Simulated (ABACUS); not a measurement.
# GaSb (F-43m) in ABACUS: a series of runs

The runs below take GaSb through single point, relaxation of cell and atoms, with PW91, PBE.

Everything below comes from runs of ABACUS 3.10.1. Logs are shortened: lines on timing, memory, paths and dates and some standing lists are left out, and cuts for length are marked.

**The experiment to reproduce.**

A printed reference work, data compilation reports, for a bulk crystal of GaSb at 4.2 K: band gap 0.811 eV (direct).

The runs below are set against these values where they give the same quantity.

### Step 1. The crystal as given

The structure is cubic, space group F-43m (No. 216). Conventional cell: a = 6.118 Å, b = 6.118 Å, c = 6.118 Å, α = 90.00°, β = 90.00°, γ = 90.00°. Sb (site symmetry -43m) has 4 Ga at 2.65 Å as nearest neighbours. Around Ga (site symmetry -43m) lie 4 Sb at 2.65 Å.

### Step 2. Single point, PW91

INPUT

```
INPUT_PARAMETERS
suffix              GaSb
calculation         scf
basis_type          pw
pseudo_dir          ./
symmetry            1
dft_functional      GGA_X_PW91+GGA_C_PW91
ecutwfc             81
pseudo_rcut         10
nspin               1
nbands              24
ks_solver           dav
smearing_method     fd
smearing_sigma      0.00367493
scf_thr             1e-08
scf_nmax            100
mixing_type         broyden
mixing_beta         0.7
cal_force           1
cal_stress          1
out_chg             1
out_pot             2
out_elf             1
```

STRU

```
ATOMIC_SPECIES
Sb 121.7600 Sb.upf
Ga 69.7230 Ga.upf

LATTICE_CONSTANT
1.8897261246

LATTICE_VECTORS
0.0000000000 3.0590000000 3.0590000000
3.0590000000 0.0000000000 3.0590000000
3.0590000000 3.0590000000 0.0000000000

ATOMIC_POSITIONS
Direct

Sb
0.0
1
0.7500000000 0.7500000000 0.7500000000 1 1 1

Ga
0.0
1
0.0000000000 0.0000000000 0.0000000000 1 1 1
```

KPT

```
K_POINTS
0
Gamma
6 6 6 0 0 0
```

Potentials or basis: unnamed-code NC PBE, plane waves.

The run is started by

```bash
> OMP_NUM_THREADS=1 mpirun -np 4 abacus > log
```

running log:

```text
[... set-up lines left out ...]
 PW ALGORITHM --------------- ION=   1  ELEC=   1--------------------------------
 Notice: Threshold on eigenvalues was too large.
 hsover_error=0.28 > DRHO=0.0293352
 Origin diag ethr = 0.01
 New diag ethr = 0.000104769

 Density error is 0.0294031257197
                          Error Threshold = 0.000104768649477
----------------------------------------------------------
     Energy           Rydberg                 eV
----------------------------------------------------------
 E_KohnSham     -342.9602084935      -4666.2130227799
 E_Harris       -342.9501537217      -4666.0762205908
 E_Fermi        0.5866324499         7.9815439509
----------------------------------------------------------

 PW ALGORITHM --------------- ION=   1  ELEC=   2--------------------------------

 Density error is 0.00324140733811
                          Error Threshold = 0.000105011163285
----------------------------------------------------------
     Energy           Rydberg                 eV
----------------------------------------------------------
 E_KohnSham     -342.9617388987      -4666.2338450109
 E_Harris       -342.6048352545      -4661.3779218119
 E_Fermi        0.5982068700         8.1390220153
----------------------------------------------------------

 PW ALGORITHM --------------- ION=   1  ELEC=   3--------------------------------

 Density error is 0.000171522586512
                          Error Threshold = 1.1576454779e-05
----------------------------------------------------------
     Energy           Rydberg                 eV
----------------------------------------------------------
 E_KohnSham     -342.9622761550      -4666.2411547572
 E_Harris       -342.9373100174      -4665.9014730284
 E_Fermi        0.6038568767         8.2158942990
----------------------------------------------------------

 PW ALGORITHM --------------- ION=   1  ELEC=   4--------------------------------

 Density error is 1.59692806469e-05
                          Error Threshold = 6.12580666116e-07
----------------------------------------------------------
     Energy           Rydberg                 eV
----------------------------------------------------------
 E_KohnSham     -342.9623281245      -4666.2418618387
 E_Harris       -342.9519317557      -4666.1004119842
 E_Fermi        0.6051862298         8.2339810758
----------------------------------------------------------

 PW ALGORITHM --------------- ION=   1  ELEC=   5--------------------------------

 Density error is 1.33794328132e-06
                          Error Threshold = 5.70331451674e-08
----------------------------------------------------------
     Energy           Rydberg                 eV
----------------------------------------------------------
 E_KohnSham     -342.9623323815      -4666.2419197587
 E_Harris       -342.9623918752      -4666.2427292115
 E_Fermi        0.6052755941         8.2351969403
----------------------------------------------------------

 PW ALGORITHM --------------- ION=   1  ELEC=   6--------------------------------

 Density error is 7.37649533095e-08
                          Error Threshold = 4.77836886186e-09
----------------------------------------------------------
     Energy           Rydberg                 eV
----------------------------------------------------------
 E_KohnSham     -342.9623328212      -4666.2419257406
 E_Harris       -342.9602848522      -4666.2140616932
 E_Fermi        0.6053791322         8.2366056487
----------------------------------------------------------

 PW ALGORITHM --------------- ION=   1  ELEC=   7--------------------------------

 Density error is 3.45388898874e-09
                          Error Threshold = 2.6344626182e-10
----------------------------------------------------------
     Energy           Rydberg                 eV
----------------------------------------------------------
 E_KohnSham     -342.9623328566      -4666.2419262222
 E_KS(sigma->0) -342.9622938983      -4666.2413961668
 E_Harris       -342.9624184114      -4666.2430902549
 E_band         -18.2178258385       -247.8662365748
 E_one_elec     -169.0474409806      -2300.0084296549
 E_Hartree      103.5165285724       1408.4146257645
 E_xc           -94.1316667641       -1280.7270302294
 E_Ewald        -183.2996757676      -2493.9200319917
 E_entropy(-TS) -0.0000779167        -0.0010601107
 E_descf        0.0000000000         0.0000000000
 E_exx          0.0000000000         0.0000000000
 E_Fermi        0.6054166319         8.2371158573
----------------------------------------------------------

 charge density convergence is achieved
 final etot is -4666.2419262 eV
 EFERMI = 8.2371158573 eV
The vacuum level is 10.553988018 eV

 STATE ENERGY(eV) AND OCCUPATIONS    NSPIN == 1
 1/16 kpoint (Cartesian) = 0.0000 0.0000 0.0000 (1171 pws)
       1       -20.5639     0.00925926
       2       -20.5639     0.00925926
       3       -20.5639     0.00925926
       4       -20.5446     0.00925926
       5       -20.5446     0.00925926
       6       -6.85037     0.00925926
[... 16 lines left out ...]
      23        17.6999    5.94219e-85
      24        17.6999    5.94219e-85

 2/16 kpoint (Cartesian) = 0.027242 0.027242 0.027242 (1198 pws)
       1       -20.5637      0.0740741
       2       -20.5631      0.0740741
       3       -20.5631      0.0740741
       4       -20.5445      0.0740741
       5       -20.5445      0.0740741
       6       -6.85765      0.0740741
[... 16 lines left out ...]
      23        19.8523        0.00000
      24        19.8523        0.00000

 3/16 kpoint (Cartesian) = 0.054484 0.054484 0.054484 (1194 pws)
       1       -20.5634      0.0740741
       2       -20.5618      0.0740741
       3       -20.5618      0.0740741
       4       -20.5440      0.0740741
       5       -20.5440      0.0740741
       6       -6.87184      0.0740741
[... 16 lines left out ...]
      23        22.1895        0.00000
      24        22.1895        0.00000

 4/16 kpoint (Cartesian) = 0.081726 0.081726 0.081726 (1194 pws)
       1       -20.5633      0.0370370
       2       -20.5612      0.0370370
       3       -20.5612      0.0370370
       4       -20.5437      0.0370370
       5       -20.5437      0.0370370
       6       -6.87878      0.0370370
[... 16 lines left out ...]
      23        19.5096        0.00000
      24        19.5096        0.00000

 5/16 kpoint (Cartesian) = 0.0000 0.0000 0.054484 (1193 pws)
       1       -20.5646      0.0555556
       2       -20.5624      0.0555556
       3       -20.5624      0.0555556
       4       -20.5450      0.0555556
       5       -20.5438      0.0555556
       6       -6.86323      0.0555556
[... 16 lines left out ...]
      23        18.5005        0.00000
      24        19.4384        0.00000

 6/16 kpoint (Cartesian) = 0.027242 0.027242 0.081726 (1192 pws)
       1       -20.5646       0.222222
       2       -20.5612       0.222222
       3       -20.5610       0.222222
       4       -20.5450       0.222222
       5       -20.5432       0.222222
       6       -6.87490       0.222222
[... 16 lines left out ...]
      23        20.9280        0.00000
      24        22.1149        0.00000

[... levels at 10 further k points ...]

------------------------------------------------------------------------------------------
 TOTAL-FORCE (eV/Angstrom)
------------------------------------------------------------------------------------------
                       Sb1         0.0000000000         0.0000000000         0.0000000000
                       Ga1         0.0000000000         0.0000000000         0.0000000000
------------------------------------------------------------------------------------------

----------------------------------------------------------------
 TOTAL-STRESS (KBAR)
----------------------------------------------------------------
        22.8966625735         0.0000000000         0.0000000000
         0.0000000000        22.8966625735        -0.0000000000
         0.0000000000        -0.0000000000        22.8966625735
----------------------------------------------------------------
 TOTAL-PRESSURE: 22.896663 KBAR

 --------------------------------------------
 !FINAL_ETOT_IS -4666.2419262221774261 eV
 --------------------------------------------
```

Wall time 18 s (4 MPI ranks of Intel Xeon Platinum 8259CL at 2.50GHz (Skylake/Cascade Lake), shared host); peak memory 0.32 GiB.

Results:

```yaml
Free_energy: -4666.2419 eV
Pressure: 2.3 GPa
Band_gap_on_the_k_mesh: none (metal or under the smearing width)
```

Caveat: the potentials were made for another functional, which shifts forces and pressure; this crystal is a semiconductor, whose small gap the functional closes, so the metal is an error of the method.

### Step 3. Relaxation of cell and atoms, PW91

run_abacus.py

```python
"""Relaxation by an ASE optimiser with ABACUS as a small file-based calculator."""
import re
import subprocess
import spglib
from ase import Atoms
import numpy as np
from ase.calculators.calculator import Calculator, all_changes
from ase.filters import FrechetCellFilter
from ase.io import read
from ase.optimize import BFGS
from ase.stress import full_3x3_to_voigt_6_stress
from ase.units import Bohr, GPa

atoms = read("GaSb.cif")
cell, frac, numbers = spglib.standardize_cell((atoms.cell[:], atoms.get_scaled_positions(), atoms.numbers), to_primitive=True, symprec=1e-4)
atoms = Atoms(numbers=numbers, cell=cell, scaled_positions=frac, pbc=True)  # the primitive cell
atoms = atoms[(-atoms.numbers).argsort(kind="stable")]  # ABACUS lists atoms element by element
pseudo = {'Sb': 'Sb.upf', 'Ga': 'Ga.upf'}
orbital = {}
magmoms = None
kmesh = [6, 6, 6]
params = {
    'suffix': 'GaSb',
    'calculation': 'scf',
    'basis_type': 'pw',
    'pseudo_dir': './',
    'symmetry': 1,
    'dft_functional': 'GGA_X_PW91+GGA_C_PW91',
    'ecutwfc': 81,
    'pseudo_rcut': 10,
    'nspin': 1,
    'nbands': 18,
    'ks_solver': 'dav',
    'smearing_method': 'fd',
    'smearing_sigma': 0.00367493,
    'scf_thr': 1e-08,
    'scf_nmax': 100,
    'mixing_type': 'broyden',
    'mixing_beta': 0.7,
    'cal_force': 1,
    'cal_stress': 1,
    'kpar': 4,
}

def write_input(atoms):
    symbols = atoms.get_chemical_symbols()
    elements = list(dict.fromkeys(symbols))
    lines = ["ATOMIC_SPECIES"] + [f"{e} {atoms.get_masses()[symbols.index(e)]:.4f} {pseudo[e]}" for e in elements]
    if orbital:
        lines += ["", "NUMERICAL_ORBITAL"] + [orbital[e] for e in elements]
    lines += ["", "LATTICE_CONSTANT", f"{1 / Bohr:.10f}", "", "LATTICE_VECTORS"]
    lines += [" ".join(f"{x:.10f}" for x in v) for v in atoms.cell]
    lines += ["", "ATOMIC_POSITIONS", "Direct"]
    for e in elements:
        lines += ["", e, "0.0", str(symbols.count(e))]
        for i, p in enumerate(atoms.get_scaled_positions(wrap=False)):
            if symbols[i] == e:
                mag = "" if magmoms is None else " mag " + " ".join(str(x) for x in (magmoms[i] if isinstance(magmoms[i], list) else [magmoms[i]]))
                lines.append(" ".join(f"{x:.10f}" for x in p) + " 1 1 1" + mag)
    open("STRU", "w").write("\n".join(lines) + "\n")
    open("KPT", "w").write("K_POINTS\n0\nGamma\n%d %d %d 0 0 0\n" % tuple(kmesh))
    open("INPUT", "w").write("INPUT_PARAMETERS\n" + "".join(f"{k:<20s}{v}\n" for k, v in params.items()))

class Abacus(Calculator):
    implemented_properties = ["energy", "free_energy", "forces", "stress"]

    def calculate(self, atoms=None, properties=("energy",), system_changes=all_changes):
        super().calculate(atoms, properties, system_changes)
        write_input(self.atoms)
        subprocess.run(['mpirun', '-np', '4', 'abacus'], check=True)
        log = open("OUT.GaSb/running_scf.log").read()
        if "charge density convergence is achieved" not in log:
            raise RuntimeError("SCF not converged")
        rows = lambda title, n: np.array([l.split()[-3:] for l in log.split(title)[-1].split("\n")[2:2 + n]], float)
        energy = float(re.findall(r"FINAL_ETOT_IS (\S+)", log)[-1])
        stress = -rows("TOTAL-STRESS", 3) / 10 * GPa  # ABACUS prints kbar, compression positive
        self.results = dict(energy=energy, free_energy=energy, forces=rows("TOTAL-FORCE", len(self.atoms)), stress=full_3x3_to_voigt_6_stress(stress))

atoms.calc = Abacus()
opt = BFGS(FrechetCellFilter(atoms), logfile="opt.log", trajectory="relax.traj")
print("optimiser converged:", opt.run(fmax=0.03, steps=60))
```

GaSb.cif

```cif
data_GaSb
_cell_length_a 6.11800000
_cell_length_b 6.11800000
_cell_length_c 6.11800000
_cell_angle_alpha 90.00000000
_cell_angle_beta 90.00000000
_cell_angle_gamma 90.00000000
_space_group_name_H-M_alt 'F-43m'
_space_group_name_Hall 'F -4 2 3'
_space_group_IT_number 216
loop_
_space_group_symop_operation_xyz
'x,y,z'
'y,-x,-z'
'-x,-y,z'
'-y,x,-z'
'x,-y,-z'
'y,x,z'
'-x,y,-z'
'-y,-x,z'
'z,x,y'
'-z,y,-x'
'z,-x,-y'
'-z,-y,x'
'-z,x,-y'
'z,y,x'
'-z,-x,y'
'z,-y,-x'
'y,z,x'
'-x,-z,y'
'-y,z,-x'
'x,-z,-y'
'-y,-z,x'
'x,z,y'
'y,-z,-x'
'-x,z,-y'
'x,y+1/2,z+1/2'
'y,-x+1/2,-z+1/2'
'-x,-y+1/2,z+1/2'
'-y,x+1/2,-z+1/2'
'x,-y+1/2,-z+1/2'
'y,x+1/2,z+1/2'
'-x,y+1/2,-z+1/2'
'-y,-x+1/2,z+1/2'
'z,x+1/2,y+1/2'
'-z,y+1/2,-x+1/2'
'z,-x+1/2,-y+1/2'
'-z,-y+1/2,x+1/2'
'-z,x+1/2,-y+1/2'
'z,y+1/2,x+1/2'
'-z,-x+1/2,y+1/2'
'z,-y+1/2,-x+1/2'
'y,z+1/2,x+1/2'
'-x,-z+1/2,y+1/2'
'-y,z+1/2,-x+1/2'
'x,-z+1/2,-y+1/2'
'-y,-z+1/2,x+1/2'
'x,z+1/2,y+1/2'
'y,-z+1/2,-x+1/2'
'-x,z+1/2,-y+1/2'
'x+1/2,y,z+1/2'
'y+1/2,-x,-z+1/2'
'-x+1/2,-y,z+1/2'
'-y+1/2,x,-z+1/2'
'x+1/2,-y,-z+1/2'
'y+1/2,x,z+1/2'
'-x+1/2,y,-z+1/2'
'-y+1/2,-x,z+1/2'
'z+1/2,x,y+1/2'
'-z+1/2,y,-x+1/2'
'z+1/2,-x,-y+1/2'
'-z+1/2,-y,x+1/2'
'-z+1/2,x,-y+1/2'
'z+1/2,y,x+1/2'
'-z+1/2,-x,y+1/2'
'z+1/2,-y,-x+1/2'
'y+1/2,z,x+1/2'
'-x+1/2,-z,y+1/2'
'-y+1/2,z,-x+1/2'
'x+1/2,-z,-y+1/2'
'-y+1/2,-z,x+1/2'
'x+1/2,z,y+1/2'
'y+1/2,-z,-x+1/2'
'-x+1/2,z,-y+1/2'
'x+1/2,y+1/2,z'
'y+1/2,-x+1/2,-z'
'-x+1/2,-y+1/2,z'
'-y+1/2,x+1/2,-z'
'x+1/2,-y+1/2,-z'
'y+1/2,x+1/2,z'
'-x+1/2,y+1/2,-z'
'-y+1/2,-x+1/2,z'
'z+1/2,x+1/2,y'
'-z+1/2,y+1/2,-x'
'z+1/2,-x+1/2,-y'
'-z+1/2,-y+1/2,x'
'-z+1/2,x+1/2,-y'
'z+1/2,y+1/2,x'
'-z+1/2,-x+1/2,y'
'z+1/2,-y+1/2,-x'
'y+1/2,z+1/2,x'
'-x+1/2,-z+1/2,y'
'-y+1/2,z+1/2,-x'
'x+1/2,-z+1/2,-y'
'-y+1/2,-z+1/2,x'
'x+1/2,z+1/2,y'
'y+1/2,-z+1/2,-x'
'-x+1/2,z+1/2,-y'
loop_
_atom_site_label
_atom_site_type_symbol
_atom_site_symmetry_multiplicity
_atom_site_Wyckoff_symbol
_atom_site_fract_x
_atom_site_fract_y
_atom_site_fract_z
_atom_site_occupancy
Sb1 Sb 4 c 0.2500000000 0.2500000000 0.2500000000 1
Ga1 Ga 4 a 0.0000000000 0.0000000000 0.0000000000 1
```

Potentials or basis: unnamed-code NC PBE, plane waves.

The run is started by

```bash
> OMP_NUM_THREADS=1 python run_abacus.py > log
```

Wall time 37 s (4 MPI ranks of Intel Xeon Platinum 8259CL at 2.50GHz (Skylake/Cascade Lake), shared host); peak memory 0.48 GiB.

The run converged. Its results:

| Quantity | Value |
| --- | --- |
| Free energy | -4666.2610 eV |
| Relaxed volume | 29.93 Å³/atom |
| Relaxed cell | a = 4.391 Å, b = 4.391 Å, c = 4.391 Å, α = 60.00°, β = 60.00°, γ = 60.00° |
| Space group after relaxing (to 0.05 Å) | F-43m (No. 216) |
| Energy gained by relaxing | 9.5 meV/atom |
| Ionic steps | 3 |
| Pressure after relaxing | 0.0 GPa |
| Band gap on the k mesh | none (metal or under the smearing width) |

Step by step:
```tsv
step	energy change (eV)	largest force (eV/Å)	pressure (GPa)	volume (Å³)
1	0.0000	0.0000	2.28	57.25
2	-0.0066	0.0000	1.82	57.75
3	-0.0191	0.0000	0.05	59.86
```

Final structure:
```
Sb Ga
1.0
     0.00000    3.10481    3.10481
     3.10481    0.00000    3.10481
     3.10481    3.10481    0.00000
Sb Ga
1 1
Direct
  0.25000 0.25000 0.25000
  0.00000 0.00000 0.00000
```

Levels at points of the mesh, in eV from the Fermi level:
```tsv
k point	band 11	band 12	band 13	band 14	band 15	band 16
(0.00, 0.00, 0.00)	-11.23	-0.38	-0.03	-0.03	-0.03	2.76
(0.50, 0.50, 0.50)	-9.72	-6.19	-1.11	-1.11	0.25	3.73
(0.50, 0.50, 0.00)	-8.97	-6.65	-2.45	-2.45	0.91	1.30
```

Caveat: the potentials were made for another functional, which shifts forces and pressure; this crystal is a semiconductor, whose small gap the functional closes, so the metal is an error of the method. The run has no spin-orbit coupling, so splittings on Sb are missing.

### Step 4. Single point, PBE

INPUT

```
INPUT_PARAMETERS
suffix              GaSb
calculation         scf
basis_type          lcao
pseudo_dir          ./
orbital_dir         ./
symmetry            1
dft_functional      pbe
ecutwfc             100
pseudo_rcut         10
nspin               1
nbands              18
ks_solver           genelpa
smearing_method     fd
smearing_sigma      0.00367493
scf_thr             1e-07
scf_nmax            100
mixing_type         broyden
mixing_beta         0.7
cal_force           1
cal_stress          1
out_mul             1
```

Changes to STRU since step 2:

```diff
@@ -3,2 +3,6 @@
 Ga 69.7230 Ga.upf
+
+NUMERICAL_ORBITAL
+Sb_confined-atom_8au_2s2p2d.orb
+Ga_confined-atom_8au_2s2p2d.orb
```

KPT

```
K_POINTS
0
Gamma
8 8 8 0 0 0
```

Potentials or basis: PseudoDojo NC SR 0.4.1 PBE standard, DZP LCAO (the cutoffs set its grid).

The run is started by

```bash
> OMP_NUM_THREADS=1 mpirun -np 4 abacus > log
```

Wall time 7 s (4 MPI ranks of Intel Xeon at 2.80GHz (Skylake/Cascade Lake), shared host); peak memory 0.44 GiB.

Results (log left out):

| Item | Value |
| --- | --- |
| Free energy | -4556.0597 eV |
| Pressure | 3.4 GPa |
| Band gap on the k mesh | 0.16 eV, direct |
| Mulliken charges | Sb +0.16; Ga -0.16 e |

Levels at points of the mesh, in eV from the valence-band top:
| k point | band 10 | band 11 | band 12 | band 13 | band 14 | band 15 | band 16 | band 17 | band 18 |
| --- | --- | --- | --- | --- | --- | --- | --- | --- | --- |
| (0.00, 0.00, 0.00) | -15.01 | -11.44 | 0.00 | 0.00 | 0.00 | 0.16 | 2.83 | 2.83 | 2.83 |
| (0.50, 0.50, 0.50) | -15.01 | -9.86 | -6.36 | -1.15 | -1.15 | 0.44 | 3.79 | 3.79 | 7.88 |
| (0.50, 0.50, 0.00) | -15.01 | -9.03 | -6.78 | -2.56 | -2.56 | 1.00 | 1.36 | 8.87 | 8.87 |

Caveat: the atomic orbitals were generated for these runs and aren't a published set; Mulliken charges move with the basis; spin-orbit coupling is left out, which moves the levels of the heavy elements; the basis of atomic orbitals isn't converged, which shifts pressures, moduli and gaps.

(Continued in part 2 of 2.)
